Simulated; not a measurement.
Write the native input for the program that does the following.

```
Task                : single point
Functional          : PBE
Potentials or basis : built-in PAW
Cutoff              : 420 eV (not typed: the program's choice for these potentials)
k mesh              : 7 × 7 × 7
Occupations         : fermi-dirac, width 0.05 eV
Spin                : collinear spin, ferromagnetic start
Starting moments    : [0.0, 3.0, 3.0, 3.0, 0.0] μB
```

ZnFe3C:

```
Zn Fe C
1.0
     3.77289    0.00000    0.00000
     0.00000    3.77289    0.00000
     0.00000    0.00000    3.77289
Zn Fe C
1 3 1
Direct
  0.00000 0.00000 0.00000
  0.50000 0.50000 0.00000
  0.00000 0.50000 0.50000
  0.50000 0.00000 0.50000
  0.50000 0.50000 0.50000
```

The cell comes from a database or a generator and needn't be the stable form of this composition.

These files were run (other wordings do the same):

input.yaml

```yaml
crystal:
  lattice:
    - [3.77289, 0.0, 0.0]
    - [0.0, 3.77289, 0.0]
    - [0.0, 0.0, 3.77289]
  atoms:
    - { symbol: Zn, position: [0.0, 0.0, 0.0] }
    - { symbol: Fe, position: [0.5, 0.5, 0.0], spin: 3.0 }
    - { symbol: Fe, position: [0.0, 0.5, 0.5], spin: 3.0 }
    - { symbol: Fe, position: [0.5, 0.0, 0.5], spin: 3.0 }
    - { symbol: C, position: [0.5, 0.5, 0.5] }
hamiltonian:
  xc: pbe
  pseudopotentials: { kind: paw }
magnetization:
  spin_polarized: true
kpoints:
  mp_grid: { grid: [7, 7, 7] }
scf:
  occupations: { method: fermi_dirac, width: 0.05 }
output:
  forces: true
  stress: true
  eigenvalues: true
```

Potentials or basis: built-in PAW.

Launch:

```sh
$ dft run input.yaml --threads 2 --pin off --max-ram 5632MiB --backend cpu --events-out ev --progress --plain --runs-dir out
```

Results of the run:

```
Pressure               : -1.0 GPa
Band gap on the k mesh : none (metal or under the smearing width)
Net moment             : 4.10 μB per cell
Absolute moment        : 4.83 μB per cell
Site moments           : Zn -0.06; Fe +1.35; C -0.12 μB
```

Run time: 6.5 s on 2 threads of Intel(R) Xeon(R) Platinum 8259CL CPU @ 2.50GHz (Skylake/Cascade Lake), with other jobs on the host, peak memory 0.47 GiB.
